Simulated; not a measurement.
## TlIn under changes of volume

One of the cells (28.119 Å³/atom); the others are scaled copies at fixed shape and fractional positions:

```
Tl In
1.0
     1.70640    0.98519    5.57543
    -1.70640    0.98519    5.57543
     0.00000   -1.97038    5.57543
Tl In
1 1
Direct
  0.50000 0.50000 0.50000
  0.00000 0.00000 0.00000
```

The cell comes from a database or a generator and needn't be the stable form of this composition.

| Quantity | Value |
| --- | --- |
| Program | unnamed code |
| Functional | PBE |
| Potentials or basis | built-in PAW |
| Cutoff | 420 eV (not typed: the program's choice for these potentials) |
| k mesh | 9 × 9 × 9 |
| Occupations | fermi-dirac, width 0.05 eV |
| Spin | no spin polarisation |

```tsv
volume (Å³/atom)	energy over the lowest point (meV/atom)	pressure (GPa)
26.432	35.09	4.3
26.994	21.91	3.3
27.556	12.18	2.3
28.119	5.51	1.5
28.681	1.55	0.8
29.244	0.00	0.1
29.806	?	?
```

Q: What does the run at 29.806 Å³/atom give?

A: Energy over the lowest point 0.58 meV/atom; pressure -0.4 GPa.

Worked out: A Birch-Murnaghan fit of order 3 (a polynomial in V^(-2/3)) to the other rows has its minimum at 29.36 Å³/atom, just outside them, with B0 = V·E''(V) = 31 GPa and B' = 5.3 at fixed shape and positions, which overstates the stiffness. It gives 0.58 meV/atom at 29.806 Å³/atom, against the run's 0.58, and -dE/dV = -0.4 GPa, against -0.4.

Energies are extrapolated to zero smearing.

Cost: 7 timed runs behind this (PBE single point; inputs of 2 atoms) took 1 to 1.6 s of wall time each (median 1.4 s), on 2 threads of Intel Xeon Platinum 8581C (Emerald Rapids). Launch command: `dft run input.yaml --threads 2 --pin off --max-ram 5120MiB --backend cpu --events-out ev --progress --plain --runs-dir out`. The hosts were shared with other jobs. The program was a development build.
